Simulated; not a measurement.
## One relaxed cell of CdGa₂Te₄ at several levels

A database entry relaxed whole under r2SCAN at zero pressure (I-4, No. 82):

```xyz
7
Lattice="-3.1096 3.1096 5.9402 3.1096 -3.1096 5.9402 3.1096 3.1096 -5.9402" Properties=species:S:1:pos:R:3 pbc="T T T"
Cd    0.0000    0.0000    0.0000
Ga    0.0000    3.1096    2.9701
Ga    0.0000    0.0000    5.9402
Te    1.7003    1.5875    1.6312
Te    1.5875    4.5189   -1.6312
Te    1.4093    1.5221    7.5714
Te    1.5221   -1.4093    4.3090
```

Its volume is 32.82 Å³ an atom, +4.8 % against the entry's 31.32, which is old or was flagged in a check.

Single points on this cell with plane-wave PAW DFT (r2SCAN 500 eV, hybrids 420 eV; fermi-dirac occupations of width 0.020 eV; no moments): r2SCAN on a 6×6×6 Γ-centred mesh; r2SCAN with spin-orbit coupling on a 4×4×4 Γ-centred mesh; HSE06 on a 4×4×4 Γ-centred mesh; PBE0 on a 4×4×4 Γ-centred mesh.

How do gap, pressure and charges move from level to level?

The runs give:

```csv
level,"gap (eV), or kind",pressure (GPa),Bader charge of Cd (e),Bader charge of Ga (e),Bader charge of Te (e)
r2SCAN,1.60,0.0,+0.58,+0.70,-0.50
r2SCAN with spin-orbit coupling,1.32,0.1,+0.58,+0.70,-0.49
HSE06,1.95,0.0,+0.60,+0.76,-0.53
PBE0,2.55,-0.1,+0.60,+0.77,-0.53
```

Under r2SCAN the gap is 1.60 eV, over mesh and band path. HSE06 moves it by +0.35 eV and PBE0 by +0.95 eV; PBE0 keeps its exact exchange at long range, which widens the gap over HSE06's by 0.60 eV on their common mesh. Spin-orbit coupling moves the r2SCAN gap by -0.28 eV, which the hybrid values lack. The charge on Ga goes from +0.70 to +0.76 e under HSE06.

Caveats: the relaxation kept the start's symmetry; HSE06 is read on its mesh and at the zone's corners, PBE0 on its mesh alone; the relaxed cell lies far from the entry, by an error of the functional or of the entry; hybrid pressures are good to a few tenths of a GPa; pressure is positive in compression.

Time and hardware: 5 timed runs behind this (inputs of 7 atoms) took 61 s to 5 min of wall time each (median 2.6 min), on 2 threads of AMD EPYC 9R45 (Zen 5). Launch command: `dft run input.yaml --threads 2 --pin off --max-ram 5632MiB --backend cpu --events-out ev --progress --plain --runs-dir out`. The hosts were shared, so the times are rough. The program was a development build.
